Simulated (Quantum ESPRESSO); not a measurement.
# SnIr (P6_3/mmc) in Quantum ESPRESSO: further runs

The runs below take SnIr through single point, equation of state, with PBEsol.

All numbers are computed with Quantum ESPRESSO 7.5; they aren't measurements. Logs are shortened: lines on timing, memory, paths and dates and some standing lists are left out, and cuts for length are marked.

## (1) The structure

The structure is hexagonal, space group P6_3/mmc (No. 194). The conventional cell has a = 3.980 Å, b = 3.980 Å, c = 5.556 Å, α = 90.00°, β = 90.00°, γ = 120.00°. Ir (site symmetry -3m) is surrounded by 6 Sn at 2.69 Å and 2 Ir at 2.78 Å. Sn (site symmetry -6m2) is surrounded by 6 Ir at 2.69 Å.

## (2) Single point, PBEsol, 17.91 Å³/atom

pw.in

```
&CONTROL
  calculation = 'scf'
  prefix = 'pwscf'
  outdir = './tmp'
  pseudo_dir = './pseudo'
  tstress = .true.
  disk_io = 'nowf'
/
&SYSTEM
  ibrav = 0
  nat = 4
  ntyp = 2
  ecutwfc = 68
  ecutrho = 544
  nbnd = 39
  occupations = 'smearing'
  smearing = 'fd'
  degauss = 0.00367493
/
&ELECTRONS
  conv_thr = 8d-10
  electron_maxstep = 120
  mixing_beta = 0.5
/
ATOMIC_SPECIES
Ir   192.2170 ir_pbesol_v1.2.uspp.F.UPF
Sn   118.7100 sn_pbesol_v1.4.uspp.F.UPF
CELL_PARAMETERS angstrom
   3.8987527127    0.0000000000    0.0000000000
  -1.9493763563    3.3764188923    0.0000000000
   0.0000000000    0.0000000000    5.4425804200
ATOMIC_POSITIONS crystal
Ir     0.0000000000    0.0000000000    0.5000000000
Ir     0.0000000000    0.0000000000    0.0000000000
Sn     0.6666666667    0.3333333333    0.7500000000
Sn     0.3333333333    0.6666666667    0.2500000000
K_POINTS automatic
8 8 5 0 0 0
```

Potentials or basis: GBRV 1.5 PBEsol.

Launch:

```console
> OMP_NUM_THREADS=1 mpirun -n 2 pw.x -nk 2 -in pw.in > pw.out
```

pw.out:

```text
This program is part of the open-source Quantum ESPRESSO suite
     for quantum simulation of materials; please cite
[... 6 lines left out ...]
     using ibrav=0 with symmetry is DISCOURAGED, use correct ibrav instead

     K-points division:     npool     =       2
     Subspace diagonalization in iterative solution of the eigenvalue problem:
     a serial algorithm will be used

     G-vector sticks info
     --------------------
     sticks:   dense  smooth     PW     G-vecs:    dense   smooth      PW
     Sum        2053    1027    295               103553    36611    5627

     Using Slab Decomposition

     bravais-lattice index     =            0
     lattice parameter (alat)  =       7.3676  a.u.
     unit-cell volume          =     483.4855 (a.u.)^3
     number of atoms/cell      =            4
     number of atomic types    =            2
     number of electrons       =        58.00
     number of Kohn-Sham states=           39
     kinetic-energy cutoff     =      68.0000  Ry
     charge density cutoff     =     544.0000  Ry
     scf convergence threshold =      8.0E-10
     mixing beta               =       0.5000
     number of iterations used =            8  plain     mixing
     Exchange-correlation= SLA  PW   PSX  PSC
                           (   1   4  10   8   0   0   0)

     celldm(1)=   7.367575  celldm(2)=   0.000000  celldm(3)=   0.000000
     celldm(4)=   0.000000  celldm(5)=   0.000000  celldm(6)=   0.000000

     crystal axes: (cart. coord. in units of alat)
               a(1) = (   1.000000   0.000000   0.000000 )
               a(2) = (  -0.500000   0.866025   0.000000 )
               a(3) = (   0.000000   0.000000   1.395980 )

     reciprocal axes: (cart. coord. in units 2 pi/alat)
               b(1) = (  1.000000  0.577350 -0.000000 )
               b(2) = (  0.000000  1.154701  0.000000 )
               b(3) = (  0.000000 -0.000000  0.716343 )

     PseudoPot. # 1 for Ir read from file:
     ir_pbesol_v1.2.uspp.F.UPF
     Pseudo is Ultrasoft + core correction, Zval = 15.0
     Generated by new atomic code, or converted to UPF format
     Using radial grid of  983 points,  7 beta functions with:
                l(1) =   0
                l(2) =   0
                l(3) =   1
                l(4) =   1
                l(5) =   1
                l(6) =   2
                l(7) =   2
     Q(r) pseudized with  8 coefficients,  rinner =    1.400   1.400   1.400
                                                       1.400   1.400

     PseudoPot. # 2 for Sn read from file:
     sn_pbesol_v1.4.uspp.F.UPF
     Pseudo is Ultrasoft + core correction, Zval = 14.0
     Generated by new atomic code, or converted to UPF format
     Using radial grid of  891 points,  6 beta functions with:
                l(1) =   0
                l(2) =   0
                l(3) =   1
                l(4) =   1
                l(5) =   2
                l(6) =   2
     Q(r) pseudized with  8 coefficients,  rinner =    1.350   1.350   1.350
                                                       1.350   1.350

     atomic species   valence    mass     pseudopotential
     Ir               15.00   192.21700     Ir( 1.00)
     Sn               14.00   118.71000     Sn( 1.00)

     24 Sym. Ops., with inversion, found (12 have fractional translation)

   Cartesian axes

     site n.     atom                  positions (alat units)
         1        Ir     tau(   1) = (   0.0000000   0.0000000   0.6979899  )
         2        Ir     tau(   2) = (   0.0000000   0.0000000   0.0000000  )
         3        Sn     tau(   3) = (   0.5000000   0.2886751   1.0469849  )
         4        Sn     tau(   4) = (  -0.0000000   0.5773503   0.3489950  )

     number of k points=    30  Fermi-Dirac smearing, width (Ry)=  0.0037
                       cart. coord. in units 2pi/alat
        k(    1) = (   0.0000000   0.0000000   0.0000000), wk =   0.0062500
        k(    2) = (   0.0000000   0.0000000   0.1432685), wk =   0.0125000
        k(    3) = (   0.0000000   0.0000000   0.2865371), wk =   0.0125000
        k(    4) = (   0.0000000   0.1443376   0.0000000), wk =   0.0375000
        k(    5) = (   0.0000000   0.1443376   0.1432685), wk =   0.0750000
        k(    6) = (   0.0000000   0.1443376   0.2865371), wk =   0.0750000
[... 22 lines left out ...]
        k(   29) = (   0.2500000   0.5773503   0.1432685), wk =   0.0750000
        k(   30) = (   0.2500000   0.5773503   0.2865371), wk =   0.0750000

     Dense  grid:   103553 G-vectors     FFT dimensions: (  60,  60,  80)

     Smooth grid:    36611 G-vectors     FFT dimensions: (  40,  40,  54)

     Initial potential from superposition of free atoms

     starting charge      54.9999, renormalised to      58.0000

     negative rho (up, down):  7.637E-01 0.000E+00
     Starting wfcs are   42 randomized atomic wfcs

     Self-consistent Calculation

     iteration #  1     ecut=    68.00 Ry     beta= 0.50
     Davidson diagonalization with overlap
     ethr =  1.00E-02,  avg # of iterations =  5.8

     negative rho (up, down):  6.361E-01 0.000E+00

     total energy              =    -679.76422312 Ry
     estimated scf accuracy    <       4.69249647 Ry

     iteration #  2     ecut=    68.00 Ry     beta= 0.50
     Davidson diagonalization with overlap
     ethr =  8.09E-03,  avg # of iterations =  2.0
[... 19 lines left out ...]
     negative rho (up, down):  6.420E-01 0.000E+00

     total energy              =    -681.21431189 Ry
     estimated scf accuracy    <       0.00304151 Ry

     iteration #  5     ecut=    68.00 Ry     beta= 0.50
     Davidson diagonalization with overlap
     c_bands:  1 eigenvalues not converged
     c_bands:  1 eigenvalues not converged
     ethr =  5.24E-06,  avg # of iterations =  6.5

     negative rho (up, down):  6.423E-01 0.000E+00

     total energy              =    -681.21542463 Ry
     estimated scf accuracy    <       0.00027627 Ry

     iteration #  6     ecut=    68.00 Ry     beta= 0.50
     Davidson diagonalization with overlap
     ethr =  4.76E-07,  avg # of iterations =  3.8
[... 42 lines left out ...]
     iteration # 11     ecut=    68.00 Ry     beta= 0.50
     Davidson diagonalization with overlap
     ethr =  2.81E-12,  avg # of iterations =  2.0

     negative rho (up, down):  6.424E-01 0.000E+00

     End of self-consistent calculation

          k = 0.0000 0.0000 0.0000 (  4575 PWs)   bands (ev):

   -31.0500 -30.7750 -30.7750 -30.7313 -30.7313 -30.6227  -3.5367  -3.5367
    -3.4553  -3.4553  -3.4340  -3.4271  -3.4120  -3.4120  -3.3935  -3.3935
     5.9520  11.2428  11.3299  12.9190  12.9619  12.9619  14.5340  14.5340
    15.5540  15.5540  17.1955  17.1955  20.6458  20.6458  20.8227  22.4772
    23.1223  25.3102  25.3102  25.3211  25.3211  26.7859  27.9146

          k = 0.0000 0.0000 0.1433 (  4635 PWs)   bands (ev):
[... 225 lines left out ...]
   -30.9035 -30.7722 -30.7675 -30.7651 -30.7535 -30.7514  -3.5023  -3.4882
    -3.4862  -3.4497  -3.4245  -3.4151  -3.4025  -3.3982  -3.3761  -3.3756
     9.6112   9.6715  12.0978  12.5756  13.0323  13.8211  14.4037  14.5321
    15.2435  15.6385  15.7202  16.0540  17.2357  17.6360  18.2313  18.9904
    24.2844  24.3034  26.2273  26.4306  27.1662  28.1400  28.6356

     the Fermi energy is    17.6486 ev

!    total energy              =    -681.21553213 Ry
     estimated scf accuracy    <          2.2E-10 Ry
     smearing contrib. (-TS)   =      -0.00089012 Ry
     internal energy E=F+TS    =    -681.21464201 Ry

     The total energy is F=E-TS. E is the sum of the following terms:
     one-electron contribution =    -133.59878485 Ry
     hartree contribution      =     116.34654295 Ry
     xc contribution           =    -186.13275521 Ry
     ewald contribution        =    -477.82964490 Ry

     convergence has been achieved in  11 iterations

     Computing stress (Cartesian axis) and pressure

     negative rho (up, down):  6.424E-01 0.000E+00
          total   stress  (Ry/bohr**3)                   (kbar)     P=      143.01
   0.00086728  -0.00000000   0.00000000          127.58       -0.00        0.00
  -0.00000000   0.00086728   0.00000000           -0.00      127.58        0.00
   0.00000000   0.00000000   0.00118203            0.00        0.00      173.88

=------------------------------------------------------------------------------=
   JOB DONE.
=------------------------------------------------------------------------------=
```

It took 61 s on 2 MPI ranks of Intel Xeon 6975P-C (Granite Rapids), shared host; peak memory 0.68 GiB.

What came out:

```
Free energy            : -9268.4095 eV
Pressure               : 14.3 GPa
Band gap on the k mesh : none (metal or under the smearing width)
```

## (3) Single point, PBEsol, 18.29 Å³/atom

pw.in: that of step 2 with these lines changed.

```diff
@@ -28,5 +28,5 @@
 CELL_PARAMETERS angstrom
-   3.8987527127    0.0000000000    0.0000000000
-  -1.9493763563    3.3764188923    0.0000000000
-   0.0000000000    0.0000000000    5.4425804200
+   3.9262096223    0.0000000000    0.0000000000
+  -1.9631048112    3.4001972736    0.0000000000
+   0.0000000000    0.0000000000    5.4809097140
 ATOMIC_POSITIONS crystal
```

Potentials or basis: GBRV 1.5 PBEsol.

Launch:

```console
> OMP_NUM_THREADS=1 mpirun -n 2 pw.x -nk 2 -in pw.in > pw.out
```

Run time: 50 s. Hardware: 2 MPI ranks of Intel Xeon 6975P-C (Granite Rapids), shared host; peak memory 0.7 GiB.

Results (log left out):

* Free energy: -9268.5239 eV
* Pressure: 9.4 GPa
* Band gap on the k mesh: none (metal or under the smearing width)

## (4) Single point, PBEsol, 18.67 Å³/atom

pw.in: that of step 3 with these lines changed.

```diff
@@ -28,5 +28,5 @@
 CELL_PARAMETERS angstrom
-   3.9262096223    0.0000000000    0.0000000000
-  -1.9631048112    3.4001972736    0.0000000000
-   0.0000000000    0.0000000000    5.4809097140
+   3.9532877857    0.0000000000    0.0000000000
+  -1.9766438929    3.4236476510    0.0000000000
+   0.0000000000    0.0000000000    5.5187102858
 ATOMIC_POSITIONS crystal
```

Launch:

```console
> OMP_NUM_THREADS=1 mpirun -n 2 pw.x -nk 2 -in pw.in > pw.out
```

Run time: 50 s. Hardware: 2 MPI ranks of Intel Xeon 6975P-C (Granite Rapids), shared host; peak memory 0.7 GiB.

It converged, with:

| Property | Result |
| --- | --- |
| Free energy | -9268.5944 eV |
| Pressure | 5.0 GPa |
| Band gap on the k mesh | none (metal or under the smearing width) |

## (5) Single point, PBEsol, 19.05 Å³/atom

pw.in: that of step 4 with these lines changed.

```diff
@@ -28,5 +28,5 @@
 CELL_PARAMETERS angstrom
-   3.9532877857    0.0000000000    0.0000000000
-  -1.9766438929    3.4236476510    0.0000000000
-   0.0000000000    0.0000000000    5.5187102858
+   3.9800000000    0.0000000000    0.0000000000
+  -1.9900000000    3.4467811071    0.0000000000
+   0.0000000000    0.0000000000    5.5560000000
 ATOMIC_POSITIONS crystal
```

Launch:

```console
> OMP_NUM_THREADS=1 mpirun -n 2 pw.x -nk 2 -in pw.in > pw.out
```

It took 49 s on 2 MPI ranks of Intel Xeon 6975P-C (Granite Rapids), shared host; peak memory 0.72 GiB.

The run converged. Its results:

* Free energy: -9268.6257 eV
* Pressure: 1.2 GPa
* Band gap on the k mesh: none (metal or under the smearing width)

## (6) Single point, PBEsol, 19.44 Å³/atom

pw.in: that of step 5 with these lines changed.

```diff
@@ -28,5 +28,5 @@
 CELL_PARAMETERS angstrom
-   3.9800000000    0.0000000000    0.0000000000
-  -1.9900000000    3.4467811071    0.0000000000
-   0.0000000000    0.0000000000    5.5560000000
+   4.0063583840    0.0000000000    0.0000000000
+  -2.0031791920    3.4696081373    0.0000000000
+   0.0000000000    0.0000000000    5.5927957743
 ATOMIC_POSITIONS crystal
```

Potentials or basis: GBRV 1.5 PBEsol.

Launch:

```console
> OMP_NUM_THREADS=1 mpirun -n 2 pw.x -nk 2 -in pw.in > pw.out
```

It took 57 s on 2 MPI ranks of Intel Xeon 6975P-C (Granite Rapids), shared host; peak memory 0.72 GiB.

The run converged. Its results:

| Quantity | Value |
| --- | --- |
| Free energy | -9268.6223 eV |
| Pressure | -2.3 GPa |
| Band gap on the k mesh | none (metal or under the smearing width) |

## (7) Single point, PBEsol, 19.82 Å³/atom

pw.in: that of step 6 with these lines changed.

```diff
@@ -28,5 +28,5 @@
 CELL_PARAMETERS angstrom
-   4.0063583840    0.0000000000    0.0000000000
-  -2.0031791920    3.4696081373    0.0000000000
-   0.0000000000    0.0000000000    5.5927957743
+   4.0323744272    0.0000000000    0.0000000000
+  -2.0161872136    3.4921386916    0.0000000000
+   0.0000000000    0.0000000000    5.6291136476
 ATOMIC_POSITIONS crystal
```

Launch:

```console
> OMP_NUM_THREADS=1 mpirun -n 2 pw.x -nk 2 -in pw.in > pw.out
```

Run time: 62 s. Hardware: 2 MPI ranks of Intel Xeon 6975P-C (Granite Rapids), shared host; peak memory 0.74 GiB.

It converged, with:

| Item | Value |
| --- | --- |
| Free energy | -9268.5880 eV |
| Pressure | -5.3 GPa |
| Band gap on the k mesh | none (metal or under the smearing width) |

## (8) Single point, PBEsol, 20.20 Å³/atom

pw.in: that of step 7 with these lines changed.

```diff
@@ -28,5 +28,5 @@
 CELL_PARAMETERS angstrom
-   4.0323744272    0.0000000000    0.0000000000
-  -2.0161872136    3.4921386916    0.0000000000
-   0.0000000000    0.0000000000    5.6291136476
+   4.0580590332    0.0000000000    0.0000000000
+  -2.0290295166    3.5143822129    0.0000000000
+   0.0000000000    0.0000000000    5.6649688414
 ATOMIC_POSITIONS crystal
```

Launch:

```console
> OMP_NUM_THREADS=1 mpirun -n 2 pw.x -nk 2 -in pw.in > pw.out
```

It took 57 s on 2 MPI ranks of Intel Xeon 6975P-C (Granite Rapids), shared host; peak memory 0.76 GiB.

The run converged. Its results:

- Free energy: -9268.5263 eV
- Pressure: -8.0 GPa
- Band gap on the k mesh: none (metal or under the smearing width)

## (9) Equation of state, PBEsol

Potentials or basis: GBRV 1.5 PBEsol.

This step only gathers the single runs of the series.

What came out:

| Item | Value |
| --- | --- |
| Equilibrium volume | 19.20 Å³/atom |
| Bulk modulus at fixed shape and positions | 176 GPa |
| Pressure derivative of the bulk modulus | 5.0 |

Energy against volume, from the lowest point:
```
volume (Å³/atom)  energy (meV/atom)
          17.911              54.06
          18.292              25.45
          18.673               7.83
          19.055               0.00
          19.436               0.85
          19.817               9.43
          20.198              24.86
```

Caveat: the cell was scaled at fixed shape and fractional positions, which overstates the stiffness of a crystal with free parameters, most of all of layers and chains. The run has no spin-orbit coupling, so splittings on Ir are missing.
